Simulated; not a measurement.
# Sensitivity of the gradients in Ba6Lu2W3O18 to the input

Cell: a COD entry whose atoms were relaxed with PBE, the cell held.

Space group R-3m:H (No. 166); a = 5.8490, c = 42.5650 Å, γ = 120.00°.

```csv
site,Wyckoff,site symmetry,x,y,z
Ba1,6c,3m,0.0000,0.0000,0.1876
Ba3,6c,3m,0.0000,0.0000,0.3638
Ba5,6c,3m,0.0000,0.0000,0.0880
Lu,6c,3m,0.0000,0.0000,0.2752
W9,3a,-3m,0.0000,0.0000,0.0000
W10,6c,3m,0.0000,0.0000,0.4490
O12,18h,.m,0.8405,0.1595,0.4701
O18,18h,.m,0.1767,0.8233,0.6926
O24,18h,.m,0.8450,0.1550,0.5818
```

One atom of each set is listed; the run and its k-mesh use a cell of 29 atoms with edges of 14.58, 14.58, 14.58 Å.

Reference run. Level of theory: DFT, PBE, plane waves and PAW, scalar-relativistic, 420 eV cutoff, Γ-centred 4×4×4 k-points, Fermi–Dirac smearing 0.02 eV.

**Question.** The input is changed as follows: `scf.occupations.method`: fermi_dirac → cold; `scf.occupations.width`: 0.02 → 0.025; `hamiltonian.hubbard`: not typed → {sites: [{species: W, l: d, u_eff: 8.0}], double_counting: amf}. What happens to V_zz (10²¹ V/m²) and η?

**Answer.** 

```csv
site,V_zz reference,η reference,V_zz changed,η changed
Ba1,0.052,0.00,0.094,0.00
Ba3,-3.77,0.00,-3.80,0.00
Ba5,-0.18,0.00,-0.21,0.00
Lu,2.68,0.00,2.62,0.00
W9,2.70,0.00,3.00,0.00
W10,10.83,0.00,11.86,0.00
O12,-1.86,0.04,-1.77,0.04
O18,0.78,0.12,1.07,0.13
O24,1.89,0.14,2.04,0.10
```

The largest change of V_zz is on W10, from 10.83 to 11.86. In per cent, |V_zz| changes by +1 on Ba, -2 on Lu, +10 to +11 on W, -5 to +37 on O (all sites that start above 0.5).

On the reference run: Without spin–orbit coupling the gradients at and beside Lu and W can be off by some per cent, at some sites by more. The database positions were far from equilibrium, so the relaxed structure may not be the compound's real one.

Cost: of two timed runs behind this (inputs of 29 atoms), the shorter took 2.7 min of wall time and the longer 13 min, on one thread of Arm Neoverse V2. Launch command: `dft run input.yaml --threads 1 --pin off --max-ram 3072MiB --backend cpu --events-out ev --progress --plain --runs-dir out`. The hosts were shared, and the program was a development build.
